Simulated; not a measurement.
# LaC2: stress in a strained cell

Aim: deform LaC2 (zz strain of -1 %) and compute stress, forces and field gradients with LAPW, PAW and all-electron datasets made for the crystal.

Program: an electronic-structure code. Level of theory: DFT PBEsol, scalar-relativistic. These are calculated values, not measurements.

### 1 The structure to begin with

It takes space group I4/mmm (No. 139, tetragonal). The conventional cell has a = 3.934 Å, b = 3.934 Å, c = 6.572 Å, α = 90.00°, β = 90.00°, γ = 90.00°. La (site symmetry 4/mmm) is surrounded by 10 C at 2.65 to 2.85 Å. C (site symmetry 4mm) has 1 C at 1.27 Å in its first shell of neighbours.

As a file:

```xyz
3
Lattice="-1.9670 1.9670 3.2860 1.9670 -1.9670 3.2860 1.9670 1.9670 -3.2860" Properties=species:S:1:pos:R:3 pbc="T T T"
La    0.0000    0.0000    0.0000
C     0.0000    0.0000    2.6485
C     0.0000    0.0000    3.9235
```

Atoms are numbered in the order of the input: La1, C2, C3.

### 2 The deformed structure

Space group I4/mmm before, I4/mmm after.

### 3 LAPW, all electrons

input.yaml reads:

```yaml
crystal:
  lattice:
    - [-1.967, 1.967, 3.25314]
    - [1.967, -1.967, 3.25314]
    - [1.967, 1.967, -3.25314]
  atoms:
    - { symbol: La, position: [0.0, 0.0, 0.0] }
    - { symbol: C, position: [0.403, 0.403, 0.0] }
    - { symbol: C, position: [0.597, 0.597, 0.0] }
kpoints:
  mp_grid: { grid: [15, 15, 15] }
  band_path:
    path:
      - [0.0, 0.0, 0.0]
      - [0.0, 0.0, 0.5]
      - [0.25, 0.25, 0.25]
      - [0.0, 0.5, 0.0]
      - [0.0, 0.0, 0.0]
      - [0.5, 0.5, -0.5]
      - [0.341399374, 0.658600626, -0.341399374]
      - [-0.341399374, 0.341399374, 0.341399374]
      - [0.0, 0.0, 0.0]
    npoints: 5
scf:
  occupations: { method: fermi_dirac, width: 0.05 }
hamiltonian:
  xc: pbesol
  pseudopotentials: { kind: all_electron, lapw: { basis_error: 0.0005 } }
output:
  forces: true
  stress: true
  eigenvalues: true
```

Command:

```sh
> dft run input.yaml --threads 1 --pin off --max-ram 4096MiB --backend cpu --events-out ev --progress --plain --runs-dir out
```

What it wrote, cut to the lines that bear on the results:

```text
LAPW: plane waves up to 13.832 Å⁻¹, error target 5.0e-4 eV per atom; small_component_spin mean_spin; C in spheres of 0.631 Å, 6 of its electrons in bands, Dirac shells []; La in spheres of 0.921 Å, 45 of its electrons in bands, Dirac shells []
[...]
Pseudopotentials: kind: all_electron
Pseudopotential: La, LAPW, valence charge 45, Koelling and Harmon's equation, gaussian nucleus
Pseudopotential: C, LAPW, valence charge 6, Koelling and Harmon's equation, gaussian nucleus
Functional definition: PBEsol
[...]
Crystal: 3 atoms, lattice volume = 50.347 Å³
Basis set: ecut = 728.9492086807907 eV, 2295 PW (Γ), FFT grids on a1+a3, a2+a3, a3, exchange–correlation at level 2
Bands: 35, of which v1, the nominal top of the filled ones, is band 29 counted from 1 (28 counted from 0)
Symmetry: 16 space group operations
Space group: I4/mmm (ITA 139), of the structure as read, at distance tolerance 3.7e-5 Å
k-points: 288 of 3375
[...]
SCF iter   1: F=—  HF=-233087.847418 eV  |F-HF|=—  |Δ(HF+E_count)|=         —  Δρ=1.07e-1  dr2=8.50e0  ethr=1.49e-2  ⟨swp⟩=2.1  Hψ=61269  notcnv=0
[...]
the basis was enlarged: its passes take 260.6 KiB over the memory plan, 1 of 1 planned eigensolver slots
[...]
SCF iter   9: F=-233084.990844 eV  HF=-233084.990844 eV  |F-HF|=7.48e-9  |Δ(HF+E_count)|=   2.68e-9  Δρ=7.59e-6  dr2=2.00e-8  ethr=1.85e-9  ⟨swp⟩=3.0  Hψ=29744  notcnv=0
[...]
NSCF: frozen V_eff on 41 k-points
SCF converged after 9 iterations
Free energy (F): -233084.990844 eV
[...]
E sigma→0 (E₀):  -233084.986531 eV
Entropy (-TS):   -0.008628 eV (-2.876 meV/atom)
Fermi energy:    12.755179 eV
[...]
--- Forces (eV/Å), atoms counted from 1 ---
  atom   1  La     0.00000000     0.00000000     0.00000000
  atom   2  C      0.00000000     0.00000000    -2.07721181
  atom   3  C      0.00000000     0.00000000     2.07721181
[...]
--- Stress (GPa, compression-positive) ---
       -2.301807       0.000000      -0.000000
        0.000000      -2.301807      -0.000000
       -0.000000      -0.000000       7.997633
  P = ⅓ Tr σ = 1.1313 GPa (11.313 kbar)
--- Band table (eV; the first three rows and the last of 288) ---
[...]
```

It took 7 min on 1 thread of Arm Neoverse V2, shared host; peak memory 3.1 GiB.

This run gives: pressure 1.13 GPa; no gap; largest force 2.077 eV/Å.

### 4 PAW on the default files

input.yaml reads:

```yaml
crystal:
  lattice:
    - [-1.967, 1.967, 3.25314]
    - [1.967, -1.967, 3.25314]
    - [1.967, 1.967, -3.25314]
  atoms:
    - { symbol: La, position: [0.0, 0.0, 0.0] }
    - { symbol: C, position: [0.403, 0.403, 0.0] }
    - { symbol: C, position: [0.597, 0.597, 0.0] }
kpoints:
  mp_grid: { grid: [15, 15, 15] }
scf:
  occupations: { method: fermi_dirac, width: 0.05 }
hamiltonian:
  xc: pbesol
  pseudopotentials: { kind: paw }
output:
  forces: true
  stress: true
  eigenvalues: true
  efg: { contact_densities: true }
```

Command:

```sh
> dft run input.yaml --threads 1 --pin off --max-ram 4096MiB --backend cpu --events-out ev --progress --plain --runs-dir out
```

What it wrote, cut to the lines that bear on the results:

```text
La: output.efg is read without spin–orbit coupling, which moves field gradients at and beside such atoms by some per cent and up to a factor of two; PAW files take it under magnetization.noncollinear and magnetization.spin_orbit
[...]
Pseudopotentials: kind: paw
Pseudopotential: La, paw, valence charge 11, recommended cutoff 420 eV (normal)
Pseudopotential: C, paw, valence charge 4, recommended cutoff 420 eV (normal)
[... 1 set-up line as earlier in the session ...]
[...]
Crystal: 3 atoms, lattice volume = 50.347 Å³
Basis set: ecut = 420 eV, 991 PW (Γ), exchange–correlation on 60×60×60 points (8 copies of the dense FFT grid, shifted against one another)
Bands: 14, of which v1, the nominal top of the filled ones, is band 10 counted from 1 (9 counted from 0)
[... 2 set-up lines as earlier in the session ...]
k-points: 288 of 3375
[...]
--- Stress (GPa, compression-positive) ---
       -2.336877       0.000000      -0.000000
        0.000000      -2.336877      -0.000000
        0.000000       0.000000       8.035190
  P = ⅓ Tr σ = 1.1205 GPa (11.205 kbar)
--- PAW observables at the nuclei: V_zz in 10²¹ V/m², potentials from the cell's mean, atoms counted from 1 ---
  atom   1  La V_zz =   -19.010025   η = 0.0000   by run symmetry: allowed
            electrostatic potential = -9875.501551 V   contact ρ = 2244016.726531 e/Å³
  atom   2  C  V_zz =    -6.210294   η = 0.0000   by run symmetry: allowed
            electrostatic potential = -419.369964 V   contact ρ = 863.342393 e/Å³
  atom   3  C  V_zz =    -6.210294   η = 0.0000   by run symmetry: allowed
            electrostatic potential = -419.369964 V   contact ρ = 863.342393 e/Å³
--- Band table (eV; the first three rows and the last of 288) ---
  k-point 0: bands = ["-21.9738", "-5.4899", "-5.4899", "-5.3546", "-4.4569", "5.5938", "5.6357", "7.1053", "7.1053", "10.3688", "10.3688", "10.9946", "12.3393", "12.9773"]
[...]
```

Wall time 11 s (1 thread of Arm Neoverse V2, shared host); peak memory 0.51 GiB.

Read from it: pressure 1.12 GPa; no gap; largest force 2.095 eV/Å; Vzz La1 -19.01 (η = 0.00), C2 -6.21 (η = 0.00) (10²¹ V/m²).

### 5 Datasets made for this crystal

input.yaml: that of step 4 with these lines changed.

```diff
@@ -15,3 +15,3 @@
   xc: pbesol
-  pseudopotentials: { kind: paw }
+  pseudopotentials: { kind: all_electron, datasets: crystal }
 output:
```

Command:

```sh
> dft run input.yaml --threads 1 --pin off --max-ram 4096MiB --backend cpu --events-out ev --progress --plain --runs-dir out
```

What it wrote, cut to the lines that bear on the results:

```text
[...]
La: output.efg is read without spin–orbit coupling, which moves field gradients at and beside such atoms by some per cent and up to a factor of two; PAW files take it under magnetization.noncollinear and magnetization.spin_orbit
[...]
[... 1 set-up line as earlier in the session ...]
Pseudopotential: La, paw, valence charge 11, recommended cutoff 880 eV (normal), Koelling and Harmon's equation, gaussian nucleus
Pseudopotential: C, paw, valence charge 4, recommended cutoff 880 eV (normal), Koelling and Harmon's equation, gaussian nucleus
[... 1 set-up line as earlier in the session ...]
[...]
Crystal: 3 atoms, lattice volume = 50.347 Å³
Basis set: ecut = 880 eV, 2983 PW (Γ), exchange–correlation on 90×90×90 points (8 copies of the dense FFT grid, shifted against one another)
Bands: 14, of which v1, the nominal top of the filled ones, is band 10 counted from 1 (9 counted from 0)
[... 1 set-up line as earlier in the session ...]
[...]
--- Stress (GPa, compression-positive) ---
       -2.302640       0.000000       0.000000
        0.000000      -2.302640       0.000000
        0.000000      -0.000000       7.999476
  P = ⅓ Tr σ = 1.1314 GPa (11.314 kbar)
--- PAW observables at the nuclei: V_zz in 10²¹ V/m², potentials from the cell's mean, atoms counted from 1 ---
  atom   1  La V_zz =   -19.255157   η = 0.0000   by run symmetry: allowed
            electrostatic potential = -9873.306169 V   contact ρ = 2243565.087274 e/Å³
  atom   2  C  V_zz =    -6.379486   η = 0.0000   by run symmetry: allowed
            electrostatic potential = -418.543704 V   contact ρ = 863.475717 e/Å³
  atom   3  C  V_zz =    -6.379486   η = 0.0000   by run symmetry: allowed
            electrostatic potential = -418.543704 V   contact ρ = 863.475717 e/Å³
--- Band table (eV; the first three rows and the last of 288) ---
  k-point 0: bands = ["-19.6734", "-3.1900", "-3.1900", "-3.0589", "-2.1617", "7.8908", "7.9312", "9.4035", "9.4035", "12.6644", "12.6644", "13.2912", "14.6492"]
[...]
```

Wall time 2.7 min (1 thread of Arm Neoverse V2, shared host); peak memory 2.7 GiB.

In short: pressure 1.13 GPa; largest force 2.078 eV/Å; Vzz La1 -19.26 (η = 0.00), C2 -6.38 (η = 0.00) (10²¹ V/m²).

### 6 Stress and forces compared

Stress (GPa, compression positive):

```tsv
method	xx	yy	zz	yz	xz	xy
LAPW	-2.30	-2.30	8.00	0.00	0.00	0.00
PAW	-2.34	-2.34	8.04	0.00	0.00	0.00
crystal datasets	-2.30	-2.30	8.00	0.00	0.00	0.00
```

Forces (eV/Å):

```tsv
atom	LAPW x	LAPW y	LAPW z	PAW x	PAW y	PAW z	crystal datasets x	crystal datasets y	crystal datasets z
La1	0.000	0.000	0.000	0.000	0.000	0.000	0.000	0.000	0.000
C2	0.000	0.000	-2.077	0.000	0.000	-2.095	0.000	0.000	-2.078
C3	0.000	0.000	2.077	0.000	0.000	2.095	0.000	0.000	2.078
```

| method | pressure (GPa) | largest force (eV/Å) | Vzz La1 (10²¹ V/m²) | Vzz C2 (10²¹ V/m²) | SCF cycles, by the record's count |
| --- | --- | --- | --- | --- | --- |
| LAPW | 1.13 | 2.077 | – | – | 9 |
| PAW | 1.12 | 2.095 | -19.01 | -6.21 | 6 |
| crystal datasets | 1.13 | 2.078 | -19.26 | -6.38 | 10 |

### 7 Summary of results

```
                                 quantity                                           value
                                 pressure  LAPW 1.13, PAW 1.12, crystal datasets 1.13 GPa
largest shear or deviatoric stress (LAPW)                                        6.87 GPa
```

In words: The largest part of the stress beyond the pressure is 6.87 GPa in size, in the zz component; the atoms are carried along and not relaxed. No run of the undeformed cell stands beside it, so pressure and stress hold what the given cell had before the change, as far as its symmetry allows. PAW: stress within 0.04 GPa of LAPW, forces within 18 meV/Å. Crystal datasets: stress within 0.01 GPa of LAPW, forces within 2 meV/Å. Spin-orbit coupling is left out, though the cell holds La; in elements this heavy it can shift bands and gaps by tenths of an eV.
